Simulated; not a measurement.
**SiC (P6_3mc): phonon calculation by finite displacements, by script**

A script is to give a phonon calculation by finite displacements; the system is SiC (P6_3mc).

Computed with an electronic-structure code through its Python package. Level of theory: DFT PBE+D3(BJ), plane waves, PAW.

**Experimental background.**

The hexagonal space group P6₃mc covers several stackings of SiC, so each value below belongs to the polytype named.

For 6H at 292 K, polarised infrared reflectance puts the E1(TO) mode at 797.5 cm⁻¹ and the LO mode for E ⊥ c at a wavelength of 10.26 µm [2]. The TO value is a one-oscillator fit to a gray crystal, with reflectance scaled to a 97% maximum; the colour is linked to impurities that should not affect the main band [2].

For E ∥ c, A1(TO) is fitted at 787.8 cm⁻¹; its position is hard to constrain but clearly below that for E ⊥ c [2]. The corresponding A1(LO) is 966.9 cm⁻¹ with one oscillator and 968.9 cm⁻¹ with four [2]. Compiled 6H dielectric constants along c are 10.03 (static) and 6.70 (high-frequency) [3]. Their ratio, about 1.5, matches the squared LO/TO frequency ratio; this is a consistency check rather than independent support, since static constants of SiC are commonly derived from phonon frequencies by this very relation.

The four-oscillator fit adds weak features at 836.0 (broad), 883.7 and 888.5 cm⁻¹; the source suggests that impurities are connected with the strength of the folded modes [2]. A synthetic moissanite gem shows a further weak mode at 970.0 cm⁻¹ for E ⊥ c, which the source finds consistent with zone folding [2].

Hard X-ray photoemission from n-type 4H wafers, through about 10 nm of annealed SiO₂ on the Si face, gives C 1s at 282.7 eV, alike for four annealing atmospheres [6]. For the N₂-annealed sample, Si 1s lies at 1840.5 ± 0.1 eV, and Si 2s at 151.8 and 151.9 ± 0.1 eV with 6 and 4 keV photons [6]. These energies depend on the Fermi level, so splittings compare better with theory than absolute positions.

Compiled 6H bond lengths are 1.886 Å (three bonds) and 1.894 Å (along the stacking axis) [7]. Compiled cyclotron-resonance masses for 6H are 0.66 ± 0.02 (perpendicular) and 1.85 ± 0.03 m₀ (parallel) for holes, and 0.48 ± 0.02 m₀ for electrons (perpendicular) [8].

The compiled 6H indirect gap, 3.02 eV, is labelled room temperature [4] but matches the known low-temperature excitonic gap. Zero-point motion and exciton binding both place such an edge below a static quasiparticle gap.

Raman lines of a natural 6H grain from siliceous breccia include A1(LO) at 963.0 ± 0.3 cm⁻¹, below both infrared results, and E2(TO) at 762.0 and 783.0 ± 0.3 cm⁻¹ [1]. The E2 lines are unusual, lying some 5 cm⁻¹ below their customary positions.

Several compiled values are doubtful. The 4H c axis of 10.053 Å [3] is roughly 0.3% short. The 6H expansion along a, 4.3 × 10⁻⁶ /K [5], is too high for room temperature, where about 3 × 10⁻⁶ /K is usual. The 4H exciton binding energy of 35 meV [9] compares with a usual 20 meV. The 6H "optical phonon energy" of 0.104 eV [10] falls between the zone-centre TO and LO energies and represents neither.

Sources

[1] "Insight into the structural, elastic and electronic properties of a new orthorhombic 6O-SiC polytype" (2020, doi:10.1038/s41598-020-64415-4)
[2] "Optical properties of silicon carbide for astrophysical applications I. New laboratory infrared reflectance spectra and optical constants" (2008, arXiv:0803.1210)
[3] a printed reference work, on basic parameters of silicon carbide polytypes
[4] a printed reference work, on semiconductor band gaps, excitons and lattice parameters
[5] a printed reference work, on material properties of III-nitride semiconductors and SiC
[6] "Effects of nitridation on SiC/SiO$_2$ structures studied by hard X-ray photoelectron spectroscopy" (2019, arXiv:1912.06592)
[7] a printed reference work, on structural, mechanical and thermal properties of silicon carbide polytypes
[8] a printed reference work, on effective masses and transport in group IV semiconductors
[9] a printed reference work, on zinc oxide ultraviolet photodetectors and wide-gap semiconductors
[10] a printed reference work, on MESFET devices and semiconductor material properties

Compared below:

“Silicon carbide diodes for neutron detection”, 2020, arxiv:2009.14696 quotes, for a bulk crystal of SiC: band gap 3.33 eV.

How close the calculation comes is told below.

**1. The system**

Symmetry: P6_3mc, No. 186, hexagonal system. The conventional cell has a = 3.076 Å, b = 3.076 Å, c = 5.048 Å, α = 90.00°, β = 90.00°, γ = 120.00°. Si (site symmetry 3m) has 4 C at 1.87 to 1.94 Å as nearest neighbours. Around C (site symmetry 3m) lie 4 Si at 1.87 to 1.94 Å.

No structure file is read: the coordinates are typed or built in the script.

**2. The script**

sic.py reads:

```python
# -*- coding: utf-8 -*-
from pathlib import Path

import dft as az
from ase import Atoms
import numpy as np

atoms = Atoms(
    ['Si', 'Si', 'C', 'C'],
    scaled_positions=[
        (1 / 3, 2 / 3, 0.0),
        (2 / 3, 1 / 3, 0.5),
        (1 / 3, 2 / 3, 0.385),
        (2 / 3, 1 / 3, 0.885),
    ],
    cell=[
        (3.076, 0.0, 0.0),
        (-1.538, 2.663894, 0.0),
        (0.0, 0.0, 5.048),
    ],
    pbc=True,
)
cell = az.Crystal.from_ase(atoms)

base = (
    cell.calculation()
    .functional('pbe', dispersion='d3bj')
    .occupations('fixed')
    .mixing('msr1')
    .scf(tolerance=1e-06, max_iterations=60, algorithm='density_mixing')
    .kpoints(6, 6, 3)
    .phonons('fd', supercell=1, amplitude=0.02)
)
result = base.run(threads=1, backend='cpu', runs_dir='phonon_runs')
folder = Path(result.output_folder) / 'results'
ph = result.phonons

print('modes at Gamma (1/cm):', np.round(ph.gamma_omega_inv_cm, 1) + 0.0)
print(f'{ph.n_members} displaced supercells, sum-rule residual {ph.asr_residual_pre_ev_ang2:.1e} eV/A^2')
optical = np.sort(ph.gamma_omega_inv_cm)
print('imaginary modes at Gamma:', int((optical < -10).sum()), '- highest mode', round(float(optical[-1]), 1), '1/cm')
```

**3. The calls as engine input**

The engine receives this input:

```yaml
crystal:
  lattice:
    - [3.076, 0.0, 0.0]
    - [-1.538, 2.663894, 0.0]
    - [0.0, 0.0, 5.048]
  atoms:
    - { symbol: Si, position: [0.3333333333333333, 0.6666666666666666, 0.0] }
    - { symbol: Si, position: [0.6666666666666666, 0.3333333333333333, 0.5] }
    - { symbol: C, position: [0.3333333333333333, 0.6666666666666666, 0.385] }
    - { symbol: C, position: [0.6666666666666666, 0.3333333333333333, 0.885] }
kpoints:
  mp_grid:
    grid: [6, 6, 3]
hamiltonian:
  xc: pbe
  dispersion: d3bj
scf:
  max_iter: 60
  algorithm: density_mixing
  convergence:
    dr2_threshold: 1.0e-06
  mixing:
    algorithm: msr1
  occupations:
    method: fixed
phonons:
  method: fd
  supercell: [1, 1, 1]
  amplitude: 0.02
```

**4. Running it**

Run with:

```
python sic.py
```

Log:

```text
DeckWarning: basis.ecutwfc = 420 eV, auto-derived from the records' recommended cutoffs: set by Si (normal level)
modes at Gamma (1/cm): [  0.    0.    0.  260.3 260.3 556.3 685.1 786.9 795.3 795.3 828.6 828.6]
4 displaced supercells, sum-rule residual 1.1e-02 eV/A^2
imaginary modes at Gamma: 0 - highest mode 828.6 1/cm
```

(Warnings from the package without file and line.)

Wall time 7.5 s (1 thread of AMD EPYC 7R43 (Zen 3), shared host); peak memory 0.42 GiB.

**5. Size and end state of the run**

The report of the run holds:

```
                                                                  item        value
                                                     SCF cycles in all           35
                                                       k-points solved           14
                                                           plane waves          785
                                                                 bands           12
                                                     valence electrons           16
                                                      free energy (eV)  -1775.45228
                                                      Fermi level (eV)        9.789
lowest empty less highest filled level on the mesh, by band count (eV)        2.320
```

**6. Phonon frequencies**

Frequencies in cm⁻¹ (negative: imaginary):

| q | frequencies |
| --- | --- |
| 0.000 0.000 0.000 | 0 0 0 260 260 556 685 787 795 795 829 829 |

**7. Results**

```
                       quantity                              value
                    free energy  -1775.4523 eV (-443.8631 eV/atom)
                gap on the mesh                            2.32 eV
                  largest force                         0.750 eV/Å
              highest frequency                           829 cm⁻¹
imaginary modes at these points                               none
```

The long-range field of a polar crystal is left out, so longitudinal optical modes near Γ lie too low. No mode at these points is imaginary. Only Γ is listed, so instabilities elsewhere in the zone are not shown. The highest lies at 829 cm⁻¹ (24.8 THz). On the mesh the gap is 2.32 eV; the true edges may lie between its points. A measured gap of SiC is 3.33 eV (quoted in “Silicon carbide diodes for neutron detection”, 2020, arxiv:2009.14696); the calculated 2.32 eV misses it by -30.3 %. 3 values of this kind are on record in papers (3.02 to 3.33 eV); this one was drawn at random among those near their median. The measured c of this compound is far from this cell's, so the row may belong to another stacking. Semilocal functionals underestimate gaps, which is the main cause of such a shortfall; excitons and temperature, left out, lower measured gaps and so can't explain it. Forces reach 0.75 eV/Å, so the atoms aren't at rest. Reading the output:
- The cell isn't relaxed first, so the values belong to this volume.
- No non-analytic term is added, so at the zone centre the longitudinal optical modes of a polar crystal aren't split off.
- The structure is taken as given and the supercell is small; imaginary modes can come from an unrelaxed or unstable start.
